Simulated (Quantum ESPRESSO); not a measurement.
# As2Se3 (C2/m) in Quantum ESPRESSO: band structure with LDA

Aim: the band structure of As2Se3 with LDA.

Everything below comes from runs of Quantum ESPRESSO 7.5. Logs are shortened: lines on timing, memory, paths and dates and some standing lists are left out, and cuts for length are marked.

## 1. The crystal as given

The structure is monoclinic, space group C2/m (No. 12). Conventional cell: a = 14.114 Å, b = 3.737 Å, c = 9.683 Å, α = 90.00°, β = 93.55°, γ = 90.00°. Se (site symmetry m) has 3 As at 2.52 to 2.63 Å as nearest neighbours. Se (site symmetry m) has 3 As at 2.41 to 2.75 Å as nearest neighbours. Around Se (site symmetry m) lie 3 As at 2.52 to 2.89 Å. Around As (site symmetry m) lie 6 Se at 2.52 to 2.89 Å. As (site symmetry m) has 3 Se at 2.41 to 2.52 Å as nearest neighbours.

The cell comes from a database or a generator and needn't be the stable form of this composition.

## 2. Band structure, LDA

The input, pw.in:

```
&CONTROL
  calculation = 'scf'
  prefix = 'pwscf'
  outdir = './tmp'
  pseudo_dir = './pseudo'
  tprnfor = .true.
  tstress = .true.
  disk_io = 'low'
/
&SYSTEM
  ibrav = 0
  celldm(1) = 8
  nat = 10
  ntyp = 2
  ecutwfc = 45
  ecutrho = 360
  nbnd = 38
  occupations = 'smearing'
  smearing = 'fd'
  degauss = 0.00367493
/
&ELECTRONS
  conv_thr = 2d-09
  electron_maxstep = 120
  mixing_beta = 0.5
/
ATOMIC_SPECIES
Se    78.9710 se_lda_v1.uspp.F.UPF
As    74.9216 as_lda_v1.uspp.F.UPF
CELL_PARAMETERS alat
  1.6670307336075  -0.4413897063924   0.0000000000000
  1.6670307336075   0.4413897063924   0.0000000000000
 -0.1417817982883   0.0000000000000   2.2827840553189
ATOMIC_POSITIONS crystal
Se     0.3646859800    0.3646859800    0.0301955300
Se     0.6353140200    0.6353140200    0.9698044700
Se     0.7708478200    0.7708478200    0.3301369500
Se     0.2291521800    0.2291521800    0.6698630500
Se     0.0387712200    0.0387712200    0.2931058500
Se     0.9612287800    0.9612287800    0.7068941500
As     0.2067324700    0.2067324700    0.1373784000
As     0.7932675300    0.7932675300    0.8626216000
As     0.6187843500    0.6187843500    0.4298956300
As     0.3812156500    0.3812156500    0.5701043700
K_POINTS automatic
7 7 3 0 0 0
```

The input, bands.in:

```
&CONTROL
  calculation = 'bands'
  prefix = 'pwscf'
  outdir = './tmp'
  pseudo_dir = './pseudo'
  disk_io = 'low'
  verbosity = 'high'
/
&SYSTEM
  ibrav = 0
  celldm(1) = 8
  nat = 10
  ntyp = 2
  ecutwfc = 45
  ecutrho = 360
  nbnd = 38
  occupations = 'smearing'
  smearing = 'fd'
  degauss = 0.00367493
/
&ELECTRONS
  conv_thr = 1d-08
  electron_maxstep = 120
  mixing_beta = 0.5
  diago_full_acc = .true.
  startingwfc = 'random'
/
ATOMIC_SPECIES
Se    78.9710 se_lda_v1.uspp.F.UPF
As    74.9216 as_lda_v1.uspp.F.UPF
CELL_PARAMETERS alat
  1.6670307336075  -0.4413897063924   0.0000000000000
  1.6670307336075   0.4413897063924   0.0000000000000
 -0.1417817982883   0.0000000000000   2.2827840553189
ATOMIC_POSITIONS crystal
Se     0.3646859800    0.3646859800    0.0301955300
Se     0.6353140200    0.6353140200    0.9698044700
Se     0.7708478200    0.7708478200    0.3301369500
Se     0.2291521800    0.2291521800    0.6698630500
Se     0.0387712200    0.0387712200    0.2931058500
Se     0.9612287800    0.9612287800    0.7068941500
As     0.2067324700    0.2067324700    0.1373784000
As     0.7932675300    0.7932675300    0.8626216000
As     0.6187843500    0.6187843500    0.4298956300
As     0.3812156500    0.3812156500    0.5701043700
K_POINTS crystal
60
 0.0000000000  0.0000000000  0.0000000000 1
 0.1000000000  0.1000000000 -0.2000000000 1
 0.2000000000  0.2000000000 -0.4000000000 1
 0.3000000000  0.3000000000 -0.6000000000 1
 0.4000000000  0.4000000000 -0.8000000000 1
 0.5000000000  0.5000000000 -1.0000000000 1
 0.3442741352  0.3442741352 -1.1392470205 1
 0.1885482705  0.1885482705 -1.2784940410 1
 0.0328224057  0.0328224057 -1.4177410615 1
 0.1262579246  0.1262579246 -1.2341928492 1
 0.2196934434  0.2196934434 -1.0506446369 1
 0.3131289623  0.3131289623 -0.8670964246 1
 0.4065644811  0.4065644811 -0.6835482123 1
 0.5000000000  0.5000000000 -0.5000000000 1
 0.5467991359  0.4532008641 -0.5000000000 1
 0.5935982719  0.4064017281 -0.5000000000 1
 0.6403974078  0.3596025922 -0.5000000000 1
 0.6871965438  0.3128034562 -0.5000000000 1
 0.7339956797  0.2660043203 -0.5000000000 1
 0.2660043203 -0.2660043203  0.5000000000 1
 0.2216702669 -0.2216702669  0.5000000000 1
 0.1773362135 -0.1773362135  0.5000000000 1
 0.1330021602 -0.1330021602  0.5000000000 1
 0.0886681068 -0.0886681068  0.5000000000 1
 0.0443340534 -0.0443340534  0.5000000000 1
 0.0000000000  0.0000000000  0.5000000000 1
 0.1611962657  0.1611962657  0.4862901769 1
 0.3223925314  0.3223925314  0.4725803538 1
 0.4835887971  0.4835887971  0.4588705308 1
 0.6447850628  0.6447850628  0.4451607077 1
 0.8059813285  0.8059813285  0.4314508846 1
 0.9671775943  0.9671775943  0.4177410615 1
 0.5000000000  0.5000000000 -1.0000000000 1
 0.5495497639  0.4504502361 -1.0000000000 1
 0.5990995278  0.4009004722 -1.0000000000 1
 0.6486492917  0.3513507083 -1.0000000000 1
 0.6981990557  0.3018009443 -1.0000000000 1
 0.3018009443 -0.3018009443  0.0000000000 1
 0.2586865237 -0.2586865237  0.0000000000 1
 0.2155721031 -0.2155721031  0.0000000000 1
 0.1724576825 -0.1724576825  0.0000000000 1
 0.1293432619 -0.1293432619  0.0000000000 1
 0.0862288412 -0.0862288412  0.0000000000 1
 0.0431144206 -0.0431144206  0.0000000000 1
 0.0000000000  0.0000000000  0.0000000000 1
 0.0714285714  0.0000000000 -0.0714285714 1
 0.1428571429  0.0000000000 -0.1428571429 1
 0.2142857143  0.0000000000 -0.2142857143 1
 0.2857142857  0.0000000000 -0.2857142857 1
 0.3571428571  0.0000000000 -0.3571428571 1
 0.4285714286  0.0000000000 -0.4285714286 1
 0.5000000000  0.0000000000 -0.5000000000 1
 0.5000000000  0.0000000000  0.0000000000 1
 0.4285714286  0.0000000000  0.0000000000 1
 0.3571428571  0.0000000000  0.0000000000 1
 0.2857142857  0.0000000000  0.0000000000 1
 0.2142857143  0.0000000000  0.0000000000 1
 0.1428571429  0.0000000000  0.0000000000 1
 0.0714285714  0.0000000000  0.0000000000 1
 0.0000000000  0.0000000000  0.0000000000 1
```

Potentials or basis: GBRV 1.5 LDA.

Command:

```
OMP_NUM_THREADS=1 mpirun -n 2 pw.x -nk 2 -in pw.in > pw.out
OMP_NUM_THREADS=1 mpirun -n 2 pw.x -nk 2 -in bands.in > bands.out
```

pw.out:

```text
This program is part of the open-source Quantum ESPRESSO suite
     for quantum simulation of materials; please cite
[... 6 lines left out ...]
     using ibrav=0 with symmetry is DISCOURAGED, use correct ibrav instead

     K-points division:     npool     =       2
     Subspace diagonalization in iterative solution of the eigenvalue problem:
     a serial algorithm will be used

     G-vector sticks info
     --------------------
     sticks:   dense  smooth     PW     G-vecs:    dense   smooth      PW
     Sum        2705    1351    423               198463    70137   12171

     Using Slab Decomposition

     bravais-lattice index     =            0
     lattice parameter (alat)  =       8.0000  a.u.
     unit-cell volume          =    1720.0085 (a.u.)^3
     number of atoms/cell      =           10
     number of atomic types    =            2
     number of electrons       =        56.00
     number of Kohn-Sham states=           38
     kinetic-energy cutoff     =      45.0000  Ry
     charge density cutoff     =     360.0000  Ry
     scf convergence threshold =      2.0E-09
     mixing beta               =       0.5000
     number of iterations used =            8  plain     mixing
     Exchange-correlation= SLA  PZ   NOGX NOGC
                           (   1   1   0   0   0   0   0)

     celldm(1)=   8.000000  celldm(2)=   0.000000  celldm(3)=   0.000000
     celldm(4)=   0.000000  celldm(5)=   0.000000  celldm(6)=   0.000000

     crystal axes: (cart. coord. in units of alat)
               a(1) = (   1.667031  -0.441390   0.000000 )
               a(2) = (   1.667031   0.441390   0.000000 )
               a(3) = (  -0.141782   0.000000   2.282784 )

     reciprocal axes: (cart. coord. in units 2 pi/alat)
               b(1) = (  0.299934 -1.132786  0.018629 )
               b(2) = (  0.299934  1.132786  0.018629 )
               b(3) = ( -0.000000  0.000000  0.438062 )

     PseudoPot. # 1 for Se read from file:
     se_lda_v1.uspp.F.UPF
     Pseudo is Ultrasoft + core correction, Zval =  6.0
     Generated by new atomic code, or converted to UPF format
     Using radial grid of  877 points,  6 beta functions with:
                l(1) =   0
                l(2) =   0
                l(3) =   1
                l(4) =   1
                l(5) =   2
                l(6) =   2
     Q(r) pseudized with  8 coefficients,  rinner =    1.300   1.300   1.300
                                                       1.300   1.300

     PseudoPot. # 2 for As read from file:
     as_lda_v1.uspp.F.UPF
     Pseudo is Ultrasoft + core correction, Zval =  5.0
     Generated by new atomic code, or converted to UPF format
     Using radial grid of  875 points,  6 beta functions with:
                l(1) =   0
                l(2) =   0
                l(3) =   1
                l(4) =   1
                l(5) =   2
                l(6) =   2
     Q(r) pseudized with  8 coefficients,  rinner =    1.300   1.300   1.300
                                                       1.300   1.300

     atomic species   valence    mass     pseudopotential
     Se                6.00    78.97100     Se( 1.00)
     As                5.00    74.92160     As( 1.00)

      4 Sym. Ops., with inversion, found

   Cartesian axes

     site n.     atom                  positions (alat units)
         1        Se     tau(   1) = (   1.2116043   0.0000000   0.0689299  )
         2        Se     tau(   2) = (   1.9806754  -0.0000000   2.2138542  )
         3        Se     tau(   3) = (   2.5232466   0.0000000   0.7536314  )
         4        Se     tau(   4) = (   0.6690331   0.0000000   1.5291527  )
         5        Se     tau(   5) = (   0.0877086   0.0000000   0.6690974  )
         6        Se     tau(   6) = (   3.1045711   0.0000000   1.6136867  )
         7        As     tau(   7) = (   0.6697810  -0.0000000   0.3136052  )
         8        As     tau(   8) = (   2.5224987  -0.0000000   1.9691788  )
         9        As     tau(   9) = (   2.0021137  -0.0000000   0.9813589  )
        10        As     tau(  10) = (   1.1901660  -0.0000000   1.3014252  )

     number of k points=    44  Fermi-Dirac smearing, width (Ry)=  0.0037
                       cart. coord. in units 2pi/alat
        k(    1) = (   0.0000000   0.0000000   0.0000000), wk =   0.0136054
        k(    2) = (   0.0000000   0.0000000   0.1460205), wk =   0.0272109
        k(    3) = (   0.0428478   0.1618265   0.0026612), wk =   0.0544218
        k(    4) = (   0.0428478   0.1618265   0.1486818), wk =   0.0544218
        k(    5) = (   0.0428478   0.1618265  -0.1433593), wk =   0.0544218
        k(    6) = (   0.0856956   0.3236531   0.0053225), wk =   0.0544218
[... 36 lines left out ...]
        k(   43) = (  -0.0000000  -0.9709593  -0.0000000), wk =   0.0272109
        k(   44) = (  -0.0000000  -0.9709593   0.1460205), wk =   0.0544218

     Dense  grid:   198463 G-vectors     FFT dimensions: (  90,  90, 120)

     Smooth grid:    70137 G-vectors     FFT dimensions: (  60,  60,  80)

     Initial potential from superposition of free atoms

     starting charge      55.9988, renormalised to      56.0000
     Starting wfcs are   40 randomized atomic wfcs

     Self-consistent Calculation

     iteration #  1     ecut=    45.00 Ry     beta= 0.50
     Davidson diagonalization with overlap
     ethr =  1.00E-02,  avg # of iterations =  2.0

     Threshold (ethr) on eigenvalues was too large:
     Diagonalizing with lowered threshold

     Davidson diagonalization with overlap
     ethr =  3.11E-04,  avg # of iterations =  2.0

     total energy              =    -418.36492369 Ry
     estimated scf accuracy    <       0.16512497 Ry

     iteration #  2     ecut=    45.00 Ry     beta= 0.50
     Davidson diagonalization with overlap
     ethr =  2.95E-04,  avg # of iterations =  2.0
[... 64 lines left out ...]
     total energy              =    -418.41379099 Ry
     estimated scf accuracy    <       0.00000001 Ry

     iteration # 12     ecut=    45.00 Ry     beta= 0.50
     Davidson diagonalization with overlap
     ethr =  2.31E-11,  avg # of iterations =  2.0

     End of self-consistent calculation

          k = 0.0000 0.0000 0.0000 (  8803 PWs)   bands (ev):

   -10.1990  -9.4771  -9.2557  -7.9671  -7.9426  -7.8186  -5.4647  -4.5314
    -4.3790  -3.5039  -0.7589   0.9481   1.0397   1.2880   1.5136   1.8796
     2.2978   2.3170   2.5788   2.9589   3.2922   3.3433   3.7871   3.9908
     4.1212   4.1674   4.4441   4.4673   5.7647   6.4404   7.0673   7.2085
     7.2582   7.2787   7.3611   7.6652   7.7861   7.8339

          k = 0.0000 0.0000 0.1460 (  8795 PWs)   bands (ev):
[... 281 lines left out ...]
    -9.3778  -9.0996  -8.5942  -7.8692  -7.6982  -7.5998  -5.9396  -5.1346
    -4.4412  -4.0678  -0.4711   0.0218   0.2423   0.3945   0.8296   1.1367
     1.3642   1.5528   1.8725   2.0446   2.5961   2.8201   3.0742   3.4456
     3.6147   3.8059   4.3943   4.5689   5.9763   6.6126   6.8516   7.3060
     7.7732   7.8515   8.1058   8.5792   8.7812   9.0039

          k = 0.0000-0.6473 0.0000 (  8744 PWs)   bands (ev):

    -8.7261  -8.3611  -8.1405  -7.9567  -7.7882  -7.7551  -5.7914  -5.2754
    -5.2206  -4.8826  -0.7645  -0.7029   0.4842   0.7205   0.9535   1.0195
     1.1811   1.3816   1.5653   1.6419   1.8995   2.3888   2.9748   3.0604
     3.5931   3.6277   3.9544   4.4022   6.2164   7.2204   7.4002   7.5520
     7.6846   7.9000   8.0020   8.2313   8.2353   8.8195

          k = 0.0000-0.6473 0.1460 (  8726 PWs)   bands (ev):

    -8.6727  -8.4702  -8.0849  -7.9270  -7.8500  -7.7291  -5.7071  -5.4621
    -5.0862  -4.9068  -0.5956  -0.4571  -0.0133   0.3724   0.7590   1.0696
     1.0812   1.4074   1.5561   1.8620   2.2199   2.5274   3.1559   3.3914
     3.5017   3.7607   3.9963   4.1272   6.3198   6.5580   6.8183   7.2468
     7.4371   7.6693   8.2354   8.5410   8.7589   8.8542

          k = 0.2571 0.0000 0.0160 (  8802 PWs)   bands (ev):

   -10.1005  -9.5498  -9.2084  -8.1418  -7.9588  -7.8796  -5.4272  -4.5752
    -4.2566  -3.1467  -0.1754   0.5151   0.6731   1.3929   1.6614   1.9336
     2.0091   2.2781   2.6060   2.8255   2.8303   3.3402   3.6203   3.8718
     4.1509   4.2378   4.2610   4.3525   5.6207   5.9761   6.5921   7.1280
     7.2088   7.4768   7.5608   7.6021   8.4782   8.6028
[... 27 lines left out ...]
    -9.8536  -9.5343  -9.0436  -8.0762  -7.7828  -7.7408  -5.7642  -4.7830
    -3.9464  -3.4959  -0.1088   0.3071   0.6600   0.8618   1.2316   1.3755
     1.8308   2.0008   2.4199   2.5575   2.6052   3.0358   3.2893   3.4408
     4.0742   4.1843   4.5263   4.6773   6.4161   6.6470   6.7003   7.0153
     7.2696   7.5842   7.7464   7.9883   8.2510   8.5498

     the Fermi energy is     5.2195 ev

!    total energy              =    -418.41379099 Ry
     estimated scf accuracy    <          6.0E-10 Ry
     smearing contrib. (-TS)   =      -0.00003214 Ry
     internal energy E=F+TS    =    -418.41375885 Ry

     The total energy is F=E-TS. E is the sum of the following terms:
     one-electron contribution =      10.89462394 Ry
     hartree contribution      =      21.32140493 Ry
     xc contribution           =    -299.60903846 Ry
     ewald contribution        =    -151.02074925 Ry

     convergence has been achieved in  12 iterations

     Forces acting on atoms (cartesian axes, Ry/au):

     atom    1 type  1   force =    -0.00124440   -0.00000000   -0.00218661
     atom    2 type  1   force =     0.00124440    0.00000000    0.00218661
     atom    3 type  1   force =     0.00471499   -0.00000000   -0.00152238
     atom    4 type  1   force =    -0.00471499    0.00000000    0.00152238
     atom    5 type  1   force =     0.00357349   -0.00000000   -0.00305950
     atom    6 type  1   force =    -0.00357349    0.00000000    0.00305950
     atom    7 type  2   force =    -0.00393054   -0.00000000    0.00356382
     atom    8 type  2   force =     0.00393054    0.00000000   -0.00356382
     atom    9 type  2   force =    -0.00008491   -0.00000000    0.00645012
     atom   10 type  2   force =     0.00008491    0.00000000   -0.00645012

     Total force =     0.015670     Total SCF correction =     0.000058

     Computing stress (Cartesian axis) and pressure

          total   stress  (Ry/bohr**3)                   (kbar)     P=      -25.52
  -0.00015366   0.00000000  -0.00001829          -22.60        0.00       -2.69
   0.00000000  -0.00017632   0.00000000            0.00      -25.94        0.00
  -0.00001829   0.00000000  -0.00019057           -2.69        0.00      -28.03

=------------------------------------------------------------------------------=
   JOB DONE.
=------------------------------------------------------------------------------=
```

It took 18 min on 2 MPI ranks of Arm Neoverse V2, shared host; peak memory 1.2 GiB.

Results:

| Item | Value |
| --- | --- |
| Free energy | -5692.8096 eV |
| Pressure | -2.6 GPa |
| Largest force | 0.166 eV/Å |
| Band gap on the k mesh | 0.46 eV, indirect (least direct gap 0.61 eV) |
| Band gap along the path | 0.46 eV, indirect (least direct gap 0.62 eV) |

Forces on the atoms (eV/Å):
```
Se  -0.032  0.000 -0.056
Se   0.032  0.000  0.056
Se   0.121  0.000 -0.039
Se  -0.121  0.000  0.039
Se   0.092  0.000 -0.079
Se  -0.092  0.000  0.079
As  -0.101  0.000  0.092
As   0.101  0.000 -0.092
As  -0.002  0.000  0.166
As   0.002  0.000 -0.166
```

Levels at the corners of the path, in eV from the valence-band top:
```
point  band 26  band 27  band 28  band 29  band 30  band 31
    Γ    -0.80    -0.52    -0.50     0.80     1.48     2.10
    Y    -0.73    -0.71    -0.70     0.65     0.96     1.63
    F    -0.61    -0.54    -0.25     0.48     0.77     1.44
    L    -0.58    -0.52    -0.26     0.51     0.68     1.56
    I    -1.22    -0.98    -0.84     1.23     1.46     1.91
   I1    -1.22    -0.98    -0.84     1.23     1.46     1.91
    Z    -0.63    -0.52    -0.37     0.58     0.64     1.44
   F1    -0.61    -0.54    -0.25     0.48     0.77     1.44
    Y    -0.73    -0.71    -0.70     0.65     0.96     1.63
   X1    -1.33    -0.96    -0.59     1.24     2.33     2.45
    X    -1.33    -0.96    -0.59     1.24     2.33     2.45
    Γ    -0.80    -0.52    -0.50     0.80     1.48     2.10
    N    -1.19    -1.06    -0.58     1.30     1.70     1.85
    M    -1.34    -0.93    -0.67     1.55     2.04     2.12
    Γ    -0.80    -0.52    -0.50     0.80     1.48     2.10
```

Caveat: some levels on the path didn't converge.
